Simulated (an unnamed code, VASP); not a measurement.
# Ga64CN63 (C_N) in two plane-wave programs

One calculation is typed for both programs; each brings its own data sets. How far apart do they land? The cell is taken from a series of runs on this material, whose earlier steps may have relaxed, scaled, displaced or heated it; both programs get it as it stands.

Calculated with the unnamed code; plane waves, with VASP 6.6.1 beside it; HSE06 form with 31 % exact exchange.

## Step 1: Set-up

The cell holds 128 atoms: 64 Ga, 63 N and 1 C. Its edges and angles: a = 15.131 Å, b = 15.131 Å, c = 12.158 Å, α = 125.7°, β = 125.7°, γ = 93.6°. It derives from GaN (GaN (P6_3mc)). Nearest the centre at fractional (0.552, 0.386, 0.500): C128 at 0.01 Å, Ga61 at 1.92 Å, Ga12 at 1.93 Å, Ga8 at 1.93 Å, Ga46 at 1.93 Å, Ga57 at 3.20 Å, N126 at 3.20 Å, N120 at 3.20 Å. The cell carries charge −1.

## Step 2: unnamed code: single point, HSE06 form with 31 % exact exchange

The unnamed code runs on its default PAW (the set named soft_2) files.

With cell and atoms fixed, the geometry can't cause a difference; cores, projectors, grids and the points listed under the comparison can.

File input.yaml:

```yaml
crystal:
  checkpoint: "../qm1.hrelax.run"
  host: checkpoint
total_charge: -1
basis:
  ecutwfc: 420
  xc_grid: 2
hamiltonian:
  xc: { preset: hse06, exx: 0.31 }
kpoints:
  mp_grid: { grid: [1, 1, 1] }
scf:
  occupations: { method: fixed }
  max_iter: 60
output:
  forces: true
  charged_corrections:
    epsilon: [5.84, 5.84, 6.02]
    static_epsilon: [10.09, 10.09, 11.2]
    defect_position: [0.552312, 0.385646, 0.5]
  eigenvalues: true
  eigenstates: { localisation: true }
  populations: true
checkpoint:
  read: "../qm1.hrelax.run"
  write: "../qm1.hyb.run"
  compress: false
  write_wavefunctions: false
  write_every: 100000
```

On the command line:

```console
> dft run input.yaml --threads 10 --pin off --max-ram 65945MiB --backend cuda --events-out ev --progress --plain --runs-dir out
```

Output:

```text
Warning: the atoms were moved onto the symmetric positions of the space group found under crystal.symmetry.tolerance 1.0e-5 (fractional; no operation is sought that the atoms, as they stand in a round, miss by more than twice it, and no atom is moved by as much as it), and the run uses the moved positions. Before a round's move an operation carried an atom to 5.63e-5 Å from where it should land, the largest such dist [...]
[...]
--- Löwdin populations: 128 sites ---
  site symbol       q [e]
     0     Ga     12.1559
     1     Ga     12.1559
     2     Ga     12.1561
     3     Ga     12.1587
     4     Ga     12.1601
     5     Ga     12.1592
     6     Ga     12.1538
     7     Ga     12.2230
     8      N      5.8089
     9      N      5.8102
    10      N      5.8077
    11      N      5.8076
    12      N      5.8085
    13      N      5.8086
    14      N      5.8071
    15      N      5.8088
    16     Ga     12.1600
    17     Ga     12.1581
    18     Ga     12.1586
    19     Ga     12.2243
    20     Ga     12.1598
    21     Ga     12.1581
    22     Ga     12.1603
    23     Ga     12.1601
[...]
120      N      5.8076
   121      N      5.8086
   122      N      5.8087
   123      N      5.8092
   124      N      5.8078
   125      N      5.8085
   126      N      5.8086
   127      N      5.8088
  spilling = 0.002404 (of n_electrons = 1152.000000)
```

The job ended after 22 s (1 × NVIDIA H100 80GB HBM3 with 10 threads of AMD EPYC 7R13 (Zen 3), shared host; peak memory 3.4 GiB).

## Step 3: VASP: single point, HSE06 form with 31 % exact exchange

The same cell, functional and mesh now go to VASP, with its own data sets.

Lines of VASP's logs that name or quote its potential files are left out.

The run reads the wave functions of an earlier VASP run, which isn't shown here.

File INCAR:

```
SYSTEM = Ga64CN63
PREC = Accurate
ENCUT = 520
EDIFF = 1E-06
NELM = 100
ISMEAR = 0
SIGMA = 0.01
LREAL = Auto
ALGO = Normal
LHFCALC = .TRUE.
AEXX = 0.31
GGA = PE
HFSCREEN = 0.208
LASPH = .TRUE.
NELECT = 1152
NBANDS = 668
PRECFOCK = Fast
LORBIT = 11
LWAVE = .FALSE.
LCHARG = .FALSE.
ISIF = 2
```

File POSCAR:

```
Ga64CN63
1.0
   -9.5538349292      5.5159091682     10.3561206279
    9.5538349292     -5.5159091682     10.3561206279
    3.1846116431      5.5159091682    -10.3561206279
Ga N C
64 63 1
Direct
    0.2080692706      0.0419599692      0.0003346487
    0.2083234383      0.2905849958      0.2488918606
    0.4584357873      0.0421811007      0.2506492002
    0.4573743335      0.2907755463      0.9989672742
    0.1655929539      0.0819008224      0.2487828575
    0.1657681230      0.3323043400      0.9987454999
    0.4161332561      0.0829864620      0.0006830268
    0.4176394887      0.3330009688      0.2516376950
[... 3 atom lines left out ...]
    0.4587449732      0.2919750648      0.4989424585
[... 3 atom lines left out ...]
    0.4157579081      0.3320648931      0.7491116796
[... 2 atom lines left out ...]
    0.4574602452      0.5406916613      0.2485415750
[... 7 atom lines left out ...]
    0.4583758630      0.5406361827      0.7489949809
[... 3 atom lines left out ...]
    0.4163365767      0.5814540937      0.4989465136
[... 2 atom lines left out ...]
    0.7078495298      0.2910208767      0.2490984540
[... 7 atom lines left out ...]
    0.7067314706      0.2904772436      0.7472410666
[... 3 atom lines left out ...]
    0.6650607640      0.3331245452      0.4989465501
[... 1 atom line left out ...]
    0.9163050203      0.3324104381      0.7491533747
    0.7066779379      0.5405685161      0.9975510018
[... 2 atom lines left out ...]
    0.9573550487      0.7907568846      0.9989288089
[... 1 atom line left out ...]
    0.6659676130      0.8325030387      0.9991427162
    0.9143959674      0.5812494631      0.9972080221
    0.9160960028      0.8323998968      0.2494187706
    0.7062082688      0.5395266980      0.4989473962
    0.7078679509      0.7910993754      0.7493561057
    0.9576976286      0.5408695356      0.7487957879
[... 1 atom line left out ...]
    0.6649480068      0.5803086082      0.7462524294
[... 5 atom lines left out ...]
    0.2995783275      0.1328817828      0.9945755889
    0.2997392810      0.3845708799      0.2461709619
[... 2 atom lines left out ...]
    0.2573695277      0.1748042343      0.2471767381
[... 8 atom lines left out ...]
    0.2602559080      0.4267842382      0.4989446909
[... 4 atom lines left out ...]
    0.0098226366      0.6764672039      0.9986844034
[... 2 atom lines left out ...]
    0.2604395176      0.9271598677      0.9994122894
[... 8 atom lines left out ...]
    0.5526070540      0.1330301297      0.2475388897
[... 3 atom lines left out ...]
    0.5100857162      0.1767302537      0.9992116267
    0.5094940030      0.4272011831      0.2463440905
[... 1 atom line left out ...]
    0.7599721702      0.4266929175      0.9984773911
[... 2 atom lines left out ...]
    0.8040137303      0.3844369986      0.7503528768
    0.5091464235      0.1745440341      0.4989451888
    0.5091363254      0.4265702251      0.7507092872
[... 1 atom line left out ...]
    0.7624168703      0.4272472345      0.4989467921
[... 2 atom lines left out ...]
    0.8039470724      0.6372501687      0.0033124038
[... 5 atom lines left out ...]
    0.5525142993      0.6373445345      0.7517193460
[... 3 atom lines left out ...]
    0.5101950037      0.6768779163      0.4989485654
[... 1 atom line left out ...]
    0.7620980885      0.6798052068      0.7515507131
[... 1 atom line left out ...]
    0.5522959968      0.3851195583      0.4989457004
```

File KPOINTS:

```
Automatic mesh
0
Gamma
1 1 1
0 0 0
```

The projector-augmented-wave data sets are Ga_d, N and C (PBE family, release 64).

On the command line:

```console
> export OMP_NUM_THREADS=3
> mpirun -np 1 vasp_gam
```

Output:

```text
[banner, memory and clock lines left out]
running    1 mpi-ranks, on    1 nodes
[...]
Offloading initialized ...    1 GPUs detected
[...]
LDA part: xc-table for (Slater+PW92), standard interpolation
 found WAVECAR, reading the header
 POSCAR, INCAR and KPOINTS ok, starting setup
[...]
reading WAVECAR
 the WAVECAR file was read successfully
 initial charge from wavefunction
 entering main loop
       N       E                     dE             d eps       ncg     rms          rms(c)
DAV:   1    -0.974649319176E+03   -0.97465E+03   -0.56663E+01  1680   0.436E+01    0.487E+00
DAV:   2    -0.975447179855E+03   -0.79786E+00   -0.15932E+01  1736   0.120E+01    0.401E+00
DAV:   3    -0.975572502679E+03   -0.12532E+00   -0.28633E+00  1696   0.401E+00    0.278E+00
DAV:   4    -0.975574927310E+03   -0.24246E-02   -0.41700E-01  1688   0.166E+00    0.149E+00
[...]
DAV:  14    -0.975550240424E+03   -0.42004E-06   -0.23297E-05  1416   0.225E-02    0.124E-02
DAV:  15    -0.975550240868E+03   -0.44418E-06   -0.12324E-05  1192   0.168E-02    0.842E-03
DAV:  16    -0.975550241031E+03   -0.16304E-06   -0.52757E-06  1064   0.125E-02
   1 F= -.97555024E+03 E0= -.97555024E+03  d E =-.104298E-44
```

Hardware: 1 × NVIDIA H100 80GB HBM3 (shared with other runs) with 1 MPI rank × 3 threads of AMD EPYC 7R13 (Zen 3), shared host.

OUTCAR, selected parts (step 3):

```text
  FREE ENERGIE OF THE ION-ELECTRON SYSTEM (eV)
  ---------------------------------------------------
  free  energy   TOTEN  =      -975.5502410308 eV

  energy  without entropy=     -975.5502410308  energy(sigma->0) =     -975.55024103
```

The run ends at a pressure of 0.01 GPa, with forces up to 0.038 eV/Å.

## Step 4: Differences

Known differences besides the potentials themselves: exact exchange at q = 0 is treated differently, which shows on coarse meshes; VASP keeps PBE cores, the unnamed code makes them for the functional; fixed occupations in the unnamed code, narrow Gaussian smearing in VASP; the cutoff is 420 eV in the unnamed code and 520 eV in VASP (PREC = Accurate, projectors in real space); VASP takes a coarser grid for exact exchange (PRECFOCK = Fast). Total energies have different zeros and are not compared.

Both answers:

```csv
quantity,unnamed code,VASP,difference
gap on the k mesh (eV),3.240,3.250,-0.010
```

The largest component of a force difference here is 44 meV/Å. A gap on the mesh is an upper bound, since the band edges may lie between its points. The cell carries a charge of -1 e against a uniform background, so its pressure also hangs on how the neutralising background is counted, and in a defect's cell a gap may be the spacing between its levels.

## Step 5: Outcome

```json
{
  "difference in gap on the k mesh (single point, HSE06 form with 31 % exact exchange)": "-0.0099 eV"
}
```

What this shows: The difference in gap on the k mesh is -0.0099 eV (single point, HSE06 form with 31 % exact exchange), within the 0.08 eV picked in this series as the mark of a large difference. Such differences can come from data sets, numerical settings and the points named under the comparisons, not from the functional's error against experiment.

[Lines on the potential files, build, host, timing and source positions are cut from VASP's logs without a mark.]

[Logs are printed without paths, hosts, clocks, repeated set-up lines and the standing remarks that a program may print on its own settings, such as how far it seeks lower states.]

[Hosts, paths, dates, database ids (printed as entryN), source tags and the programs' standing remarks are cut or masked in the printed files.]

[VASP runs that did not converge can be left out without a line of their own.]
